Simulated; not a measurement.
One structure, 3 elements: InP, InAs, InSb

Plane-wave DFT with scalar-relativistic PAW potentials, cutoff 420 eV, Γ-centred meshes chosen by cell and gap, Gaussian smearing with energies taken to zero width. Every cell was relaxed (cell and atoms) in a run of its own, within the symmetry of its start. Functional: PBEsol.

All members share space group P6_3mc and the same sites; only the element on one set of sites changes (P, As, Sb). Members needn't be the stable form of their composition. Energies over the elements, where given, are against the elements' standard states in the same functional (H₂, N₂, O₂ and halogens uncorrected, Hg as a solid). The first member:

Space group P6_3mc (No. 186). a = 4.149 Å, b = 4.149 Å, c = 6.811 Å, α = 90.00°, β = 90.00°, γ = 120.00°
| atom | site | symmetry | x | y | z |
| --- | --- | --- | --- | --- | --- |
| In | 2b | 3m. | 0.6667 | 0.3333 | 0.5002 |
| P | 2b | 3m. | 0.6667 | 0.3333 | 0.8748 |

Question: How do size, gap and binding change down the group?

Answer:
| compound | V (Å³/atom) | a (Å) | c (Å) | gap on mesh (eV) | energy over elements (eV/atom) |
| --- | --- | --- | --- | --- | --- |
| InP | 25.38 | 4.149 | 6.811 | 0.63 | -0.207 |
| InAs | 28.18 | 4.295 | 7.058 | 0.00 | -0.192 |
| InSb | 34.62 | 4.597 | 7.567 | 0.00 | -0.069 |

Over the series the volume grows at each step down the group; a gap opens only for P (gaps under about 0.1 eV aren't resolved; a zero can be real, or an error of the semilocal functional, which closes small gaps); binding against the elements weakens. Less electronegative, larger anions gain less from charge transfer and lattice energy, in line with the weaker binding.

Spin-orbit coupling is left out, which matters for the bands of heavy elements.

Timing: 7 timed runs behind this needed 4.8 s to 1.7 min of wall time each (median 41 s), on 1 to 4 threads of AMD EPYC 7R43 (Zen 3) or Intel Xeon Platinum 8259CL (Skylake/Cascade Lake), where recorded. Launch command of the longest: `dft run input.yaml --threads 1 --pin off --max-ram 2560MiB --backend cpu --events-out ev --progress --plain --runs-dir out`. Some hosts were shared, and the program was a development build.
